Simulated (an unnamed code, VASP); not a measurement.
This is a calculation of BaO for VASP 6.6.1.

File POSCAR:

```
BaO
1.0
    3.8186334614      0.0000000000      0.0000000000
   -1.9093167307      3.3070335853      0.0000000000
    0.0000000000      0.0000000000      6.6541991900
Ba O
2 2
Direct
    0.6666666667      0.3333333333      0.7500000000
    0.3333333333      0.6666666667      0.2500000000
    0.0000000000      0.0000000000      0.0000000000
    0.0000000000      0.0000000000      0.5000000000
```

INCAR.step1

```
ALGO     = Normal         # electronic algorithm
EDIFF    = 1E-5           # SCF threshold, eV
ENCUT    = 520            # plane-wave cutoff, eV
GGA      = PE             # functional
ISIF     = 2              # what is computed and relaxed
ISMEAR   = -1             # smearing method
LASPH    = T              # aspherical terms in the spheres
LCHARG   = F              # write CHGCAR
LREAL    = F              # projectors in reciprocal space
LWAVE    = T              # write WAVECAR
NELM     = 100            # most SCF steps
PREC     = Accurate       # precision mode
SIGMA    = 0.05           # smearing width, eV
```

File INCAR.step2:

```
AEXX     = 0.25           # exact-exchange fraction
ALGO     = Normal         # electronic algorithm
EDIFF    = 1E-6           # SCF threshold, eV
ENCUT    = 520            # plane-wave cutoff, eV
GGA      = PE             # functional
HFSCREEN = 0.3            # screening, 1/A
ISIF     = 2              # what is computed and relaxed
ISMEAR   = -1             # smearing method
ISTART   = 1            
LASPH    = T              # aspherical terms in the spheres
LCHARG   = F              # write CHGCAR
LHFCALC  = T              # exact exchange
LREAL    = F              # projectors in reciprocal space
LWAVE    = F              # write WAVECAR
NELM     = 100            # most SCF steps
PREC     = Accurate       # precision mode
PRECFOCK = Fast         
SIGMA    = 0.05           # smearing width, eV
```

File KPOINTS:

```
k-points
0
Gamma
  4 4 2
```

Potentials or basis: VASP PAW PBE potentials, release 64 (Ba_sv, O).

The run is started by

```sh
$ cat potpaw_PBE.64/Ba_sv/POTCAR potpaw_PBE.64/O/POTCAR > POTCAR
$ cp INCAR.step1 INCAR
$ mpirun -np 1 vasp_std > vasp.out
$ cp INCAR.step2 INCAR
$ mpirun -np 1 vasp_std > vasp.out
```

Question: Set up the same calculation for the unnamed code. Potentials there: unnamed-code PAW.

Answer: As run (the cutoff follows the program's own potentials):

input.yaml

```yaml
crystal:
  lattice:
    - [3.8186334614, 0.0, 0.0]
    - [-1.9093167307, 3.3070335853, 0.0]
    - [0.0, 0.0, 6.65419919]
  atoms:
    - { symbol: Ba, position: [0.6666666667, 0.3333333333, 0.75] }
    - { symbol: Ba, position: [0.3333333333, 0.6666666667, 0.25] }
    - { symbol: O, position: [0.0, 0.0, 0.0] }
    - { symbol: O, position: [0.0, 0.0, 0.5] }
hamiltonian:
  xc: { exchange: pbe, correlation: pbe, exx: { coeff: 0.25, omega: 0.3 } }
  pseudopotentials: { kind: paw }
kpoints:
  mp_grid: { grid: [4, 4, 2] }
scf:
  occupations: { method: fermi_dirac, width: 0.05 }
output:
  forces: true
  stress: true
  eigenvalues: true
```

Potentials or basis: unnamed-code PAW.

Launch:

```bash
$ dft run input.yaml --threads 2 --pin off --max-ram 5632MiB --backend cpu --events-out ev --progress --plain --runs-dir out
```

Both were run:

|  | VASP | unnamed code | unnamed code less VASP |
| --- | --- | --- | --- |
| gap on the k mesh at the Fermi level (eV) | 3.42 | 3.55 | +0.126 |
| least direct gap on the mesh (eV) | 3.50 | 3.61 | +0.101 |
| pressure (GPa) | -0.3 | -1.9 | -1.58 |
| largest component of the traceless stress (GPa) | 0.10 | 0.07 | -0.031 |

Caveats: the k mesh is coarse (spacing up to 0.47 Å⁻¹), so the values aren't converged, least of all with exact exchange; spin-orbit coupling is left out, which moves the levels of the heavy elements; the PAW data sets were made with another functional, which shifts forces and pressure a little (VASP); the PAW data sets come from PBE, with cores solved anew for the run's functional, which leaves a small shift of forces and pressure (unnamed code); the thresholds are loose for stress (unnamed code). A k mesh can miss the band edges.

Cost of the runs:

- unnamed code: 8.1 s of wall time on 1 NVIDIA H100 GPU, with 2 threads of an AMD EPYC 7R13 (Zen 3).

Each run was timed once on a host shared with other jobs, which can slow it. A time includes anything else that the run computed. The unnamed code was a development build. These times show the scale of the cost.
